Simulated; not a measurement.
Density of states of a V8O15 cell (a crystal with O atoms taken out, relaxed), per eV and atom, broadened by Gaussian smearing of width 0.1 eV and averaged over bins of 0.3 eV, from 8 eV under the Fermi level at most up to where the solved bands end.

The calculation used DFT PBE+U, scalar-relativistic, plane waves, PAW.

Settings: cutoff 420 eV, Γ-centred mesh 3×4×4 on the computed 23-atom cell, Gaussian smearing of 0.10 eV; U_eff V 3.25 eV on the d shells (Löwdin-orthogonalised atomic orbitals); collinear spin from starting moments 0.95 0.95 0.95 0.95 0.95 0.95 0.95 0.95 0 0 0 0 0 0 0 0 0 0 0 0 0 0 0 μB.

```
V O
1.0
    -4.52931   -0.01345    4.39001
    -4.48311   -0.01032   -4.62891
     4.49013   -6.10438    0.12131
V O
8 15
Direct
  0.25077 0.22452 0.50059
  0.99951 0.05250 0.00058
  0.74929 0.74799 0.49993
  0.49607 0.48414 0.99062
  0.62027 0.11358 0.24429
  0.38256 0.86692 0.76311
  0.14061 0.61814 0.28268
  0.86383 0.36322 0.72458
  0.32754 0.12549 0.25162
  0.07182 0.86754 0.75419
  0.82931 0.62909 0.24051
  0.56878 0.37790 0.74852
  0.92622 0.11444 0.24528
  0.67045 0.87151 0.74767
  0.40945 0.63024 0.24096
  0.18157 0.37765 0.75011
  0.50099 0.79879 0.00311
  0.25133 0.54871 0.50854
  0.99948 0.33662 0.00027
  0.74632 0.03699 0.49093
  0.74385 0.44933 0.48442
  0.50071 0.19885 0.00186
  0.25308 0.95027 0.51098
```

```csv
E − E_F (eV),total,O 2p,V 3d,V 4s,O 2s
-7.50,0.018,0.011,0.006,0.001,0.000
-7.20,0.084,0.050,0.029,0.003,0.001
-6.90,0.137,0.084,0.046,0.004,0.001
-6.60,0.275,0.177,0.085,0.008,0.002
-6.30,0.512,0.353,0.132,0.019,0.002
-6.00,0.741,0.536,0.171,0.022,0.003
-5.70,0.995,0.735,0.222,0.022,0.004
-5.40,0.947,0.701,0.218,0.014,0.004
-5.10,0.773,0.569,0.180,0.011,0.004
-4.80,0.775,0.566,0.186,0.010,0.006
-4.50,0.826,0.621,0.179,0.010,0.007
-4.20,0.820,0.645,0.148,0.008,0.008
-3.90,0.936,0.756,0.148,0.008,0.009
-3.60,0.917,0.751,0.137,0.006,0.008
-3.30,0.729,0.595,0.115,0.003,0.005
-3.00,0.741,0.605,0.120,0.003,0.004
-2.70,0.800,0.663,0.124,0.002,0.003
-2.40,0.752,0.632,0.108,0.002,0.003
-2.10,0.873,0.744,0.116,0.003,0.003
-1.80,0.558,0.358,0.191,0.003,0.002
-1.50,0.523,0.245,0.267,0.004,0.002
-1.20,0.282,0.107,0.169,0.002,0.001
-0.90,0.191,0.053,0.132,0.002,0.001
-0.60,0.174,0.051,0.120,0.001,0.001
-0.30,0.107,0.030,0.075,0.000,0.001
0.00,0.013,0.003,0.010,0.000,0.000
0.30,0.225,0.028,0.194,0.001,0.001
```

The columns after the total are the largest Löwdin projections on the valence shells of the potentials, so they needn't add up, and the weight of a shell that a potential lacks goes to other orbitals. The cell has a gap on the mesh of 0.36 eV.

The relaxation stopped before its thresholds.

The state reached may not be the lowest one. The k mesh is coarse. An odd mesh misses points on the zone edge, so a gap read on it can be too wide. Moments started parallel, and an antiferromagnetic order may lie lower.

Cost: 2 runs of about 75 core-minutes in all (earlier runs that led there not counted), on Arm Neoverse V1 (shared hosts).